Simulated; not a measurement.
# BeBr2: properties at the relaxed cell

One table from this session's results is given with a row withheld; the runs are named, their logs left out.

Program: an electronic-structure code. Level of theory: DFT r2SCAN, scalar-relativistic, plane waves, PAW. These are calculated values, not measurements.

## The system as given

Symmetry: Ibam, No. 72, orthorhombic system. The conventional cell has a = 5.754 Å, b = 10.747 Å, c = 5.561 Å, α = 90.00°, β = 90.00°, γ = 90.00°. Be (site symmetry 222) is surrounded by 4 Br at 2.19 Å. Br (site symmetry m) has 2 Be at 2.19 Å as nearest neighbours.

Structure file:

```xyz
6
Lattice="-2.8768 5.3735 2.7807 2.8768 -5.3735 2.7807 2.8768 5.3735 -2.7807" Properties=species:S:1:pos:R:3 pbc="T T T"
Be    0.0000    0.0000    1.3903
Be    0.0000    0.0000    4.1710
Br    1.1973    1.2008    0.0000
Br    1.6795    4.1727    2.7807
Br    1.1973   -1.2008    2.7807
Br    1.6795    6.5743    0.0000
```

This cell was relaxed beforehand with the same method: volume 28.66 Å³/atom, gap on the mesh 5.97 eV.

Set-up of the first run:

Input file input.yaml:

```yaml
crystal:
  lattice:
    - [-2.8477544385, 5.3192338074, 2.752576944]
    - [2.8477544385, -5.3192338074, 2.752576944]
    - [2.8477544385, 5.3192338074, -2.752576944]
  atoms:
    - { symbol: Be, position: [0.25, 0.25, 0.0] }
    - { symbol: Be, position: [0.75, 0.75, 0.0] }
    - { symbol: Br, position: [0.1117307387, 0.2080968303, 0.319827569] }
    - { symbol: Br, position: [0.8882692613, 0.7919031697, 0.680172431] }
    - { symbol: Br, position: [0.3882692613, 0.7080968303, 0.0963660916] }
    - { symbol: Br, position: [0.6117307387, 0.2919031697, 0.9036339084] }
basis:
  ecutwfc: 500
kpoints:
  mp_grid: { grid: [6, 6, 6] }
hamiltonian:
  xc: r2scan
scf:
  occupations: { method: gaussian, width: 0.02 }
output:
  forces: true
  stress: true
  eigenvalues: true
relax:
  adjacent_minimum: "off"
  f_tol: 0.01
  max_steps: 30
  cell: { stress_tol: 0.1, fix: [volume] }
```

The run is started by

```console
$ dft run input.yaml --threads 4 --pin off --max-ram 10240MiB --backend cpu --events-out ev --progress --plain --runs-dir out
```

Steps of the session up to this table: Volume × 0.97; Volume × 1.03; Point at V/V0 = 0.94; Volume × 1.06.

One of the session's tables, all rows but one given; the rest of the session is left out.

It belongs to the step «Fit of the equation of state». 

| volume (Å³/atom) | energy above the lowest point (meV/atom) | pressure (GPa) | gap on the mesh (eV) |
| --- | --- | --- | --- |
| 26.937 | 2.2 | 0.46 | 6.01 |
| 27.797 | ? | ? | ? |
| 28.657 | 0.0 | 0.00 | 5.97 |
| 29.517 | 0.3 | -0.13 | 5.94 |
| 30.376 | 1.2 | -0.21 | 5.92 |

**Question.** Estimate the row for volume (Å³/atom) = 27.797.

Worked estimate for «energy above the lowest point (meV/atom)». A straight line through the neighbours (26.937, 2.2) and (28.657, 0.0) gives 2.2 + (0.0 − 2.2) × (27.797 − 26.937) / (28.657 − 26.937) = 1.1; a parabola fitted to 3 rows on both sides gives 0.6.

As computed: energy above the lowest point (meV/atom): 0.5; pressure (GPa): 0.21; gap on the mesh (eV): 6.00. In «energy above the lowest point (meV/atom)» the line misses by +0.6 and the parabola by +0.1.

Wall times with 6 atoms in the input, where recorded: r2SCAN fixed-volume relaxation (4 runs), 65 to 85 s each; r2SCAN cell relaxation, 91 s. They ran on 4 threads (processor not recorded). Each time covers all that its run computed. The program was a development build.
